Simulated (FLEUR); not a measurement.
Crystal: CsH.

```xyz
2
Lattice="3.8184 0.0000 0.0000 0.0000 3.8184 0.0000 0.0000 0.0000 3.8184" Properties=species:S:1:pos:R:3 pbc="T T T"
Cs    0.0000    0.0000    0.0000
H     1.9092    1.9092    1.9092
```

The cell comes from a database or a generator and needn't be the stable form of this composition.

```yaml
Program: FLEUR MaX-R8.1 (later development tree)
Task: single point
Functional: PBE
Potentials_or_basis: all-electron
Basis: FLAPW
Kmax: 3.8 1/bohr
k_mesh: 7 × 7 × 7
Occupations: fermi-dirac, width 0.05 eV
Spin: no spin polarisation
Gmax: 11.8 1/bohr
Muffin-tin_radii: Cs 2.66, H 2.66 bohr
lmax: Cs 11, H 11
Local_orbitals_a_species: Cs 6, H 2
Max_iterations: 60
Mixing_factor: 0.05
Mixer: Anderson
Mixer_history: 15
Density_convergence: 1e-05 me/bohr^3
```

On this cell: largest force zero by symmetry; band gap on the k mesh 3.08 eV, indirect (least direct gap 3.18 eV).

The same run follows on a disturbed copy (atoms moved at random, drawn with an rms of 0.05 Å):

```
Cs H
1.0
     3.81841    0.00000    0.00000
     0.00000    3.81841    0.00000
     0.00000    0.00000    3.81841
Cs H
1 1
Direct
  0.98351 0.99981 0.99523
  0.50324 0.49346 0.50538
```

Question: What changes?

Answer: The energy moves by +0.7 meV/atom; largest force 0.033 eV/Å; band gap on the k mesh 3.08 eV, indirect (least direct gap 3.18 eV).

Forces on the atoms (eV/Å):
```
Cs   0.028 -0.009  0.016
H   -0.027  0.009 -0.014
```

Caveats: spin-orbit coupling is left out, which moves the levels of the heavy elements; an odd mesh through Γ misses points on the zone boundary, where band edges often lie.

Time and hardware: of two timed runs behind this (PBE single point; inputs of 2 atoms), the shorter took 28 s of wall time and the longer 10 min, on one thread of AMD EPYC 9R14 (Zen 4). Launch command: `inpgen -f crystal.txt -profile fastHighL; fleur_MPI`. The hosts were shared with other jobs, which can slow a run.
